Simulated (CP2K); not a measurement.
NiI2:

```
CELL_PARAMETERS angstrom
6.91967 0.00000 0.00000
5.82514 3.73492 0.00000
5.82514 1.70708 3.32198
ATOMIC_POSITIONS crystal
I 0.75000 0.75000 0.75000
I 0.25000 0.25000 0.25000
Ni 0.00000 0.00000 0.00000
```

Base run:

```yaml
Program: CP2K 2026.2
Functional: LDA
Potentials_or_basis: GTH_POTENTIALS I GTH-PADE-q7, Ni GTH-PADE-q18; TZVP-MOLOPT-PBE-GTH, TZVP-MOLOPT-SR-GTH basis
Density_cutoff: 8163 eV
k_mesh: 8 × 8 × 8
Occupations: fermi-dirac, width 0.1 eV
Spin: collinear spin, ferromagnetic start
Starting_moments: "[0.0, 0.0, 1.0] μB"
```

Its results: band gap on the k mesh none (metal or under the smearing width); pressure -4.6 GPa; net moment 1.78 μB per cell; site moments I +0.35; Ni +1.08 μB; largest force 1.100 eV/Å.

Q: The run is repeated on the same cell with these changes: occupations from fermi-dirac, width 0.1 eV to fermi-dirac, width 0.01 eV. What comes out?

A: Band gap on the k mesh none (metal or under the smearing width); pressure -4.4 GPa; net moment 1.93 μB per cell; site moments I +0.39; Ni +1.14 μB; largest force 1.111 eV/Å.

Caveats: the basis of atomic orbitals isn't converged, which shifts pressures, moduli and gaps; semilocal functionals often make such compounds metallic where correlation or magnetic order opens a gap, which also shifts bond lengths; forces of over 1 eV/Å show positions far from the minimum, so gaps and moduli don't describe the material at rest.

Not every run made on this cell is shown here.

Cost: of two timed runs behind this (LDA band structure; inputs of 3 atoms), the shorter took 2.8 min of wall time and the longer 3.7 min, on one thread of Intel Xeon 6975P-C (Granite Rapids) or Intel Xeon Platinum 8375C (Ice Lake). Launch command: `OMP_NUM_THREADS=1 cp2k.psmp -i nii2_bands.inp -o nii2_bands.out`. The hosts were shared with other jobs.
